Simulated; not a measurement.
Crystal: ZrBrN.

```
Zr Br N
1.0
     1.82706    1.05485   10.15081
    -1.82706    1.05485   10.15081
     0.00000   -2.10971   10.15081
Zr Br N
2 2 2
Direct
  0.12403 0.12403 0.12403
  0.87597 0.87597 0.87597
  0.39237 0.39237 0.39237
  0.60763 0.60763 0.60763
  0.19505 0.19505 0.19505
  0.80495 0.80495 0.80495
```

The cell comes from a database or a generator and needn't be the stable form of this composition.

```yaml
Program: an electronic-structure code
Task: single point
Functional: PBE
Potentials_or_basis: built-in PAW
Cutoff: "420 eV (not typed: the program's choice for these potentials)"
k_mesh: 8 × 8 × 8
Occupations: fermi-dirac, width 0.05 eV
Spin: no spin polarisation
```

On this cell: pressure 1.0 GPa; largest force 0.063 eV/Å; band gap on the k mesh 1.65 eV, indirect (least direct gap 2.21 eV).

The same run follows on a disturbed copy (atoms moved at random, drawn with an rms of 0.05 Å):

```
CELL_PARAMETERS angstrom
1.82706 1.05485 10.15081
-1.82706 1.05485 10.15081
0.00000 -2.10971 10.15081
ATOMIC_POSITIONS crystal
Zr 0.11819 0.12493 0.13235
Zr 0.86913 0.88422 0.87724
Br 0.39760 0.39451 0.38413
Br 0.60387 0.60962 0.60598
N 0.18566 0.19387 0.20841
N 0.79987 0.79709 0.81619
```

Problem. What does the disturbed cell give?

Solution. The energy moves by +8.0 meV/atom; pressure 1.4 GPa; largest force 0.714 eV/Å; band gap on the k mesh 1.60 eV, indirect (least direct gap 2.19 eV).

Forces on the atoms (eV/Å):
```
Zr   0.158 -0.090 -0.617
Zr   0.172 -0.360 -0.553
Br  -0.021 -0.116  0.109
Br  -0.030 -0.060  0.472
N   -0.030  0.384 -0.035
N   -0.249  0.242  0.624
```

Stress tensor (GPa, compression positive):
```
 1.26 -0.19  0.26
-0.19  1.55 -0.07
 0.26 -0.07  1.44
```

A k mesh can miss the band edges.

Cost: of two timed runs behind this (PBE single point; inputs of 6 atoms), the shorter needed 5.9 s of wall time and the longer 54 s, on 2 threads of Arm Neoverse V2. Launch command: `dft run input.yaml --threads 2 --pin off --max-ram 5120MiB --backend cpu --events-out ev --progress --plain --runs-dir out`. The hosts were shared with other jobs. The program was a development build.
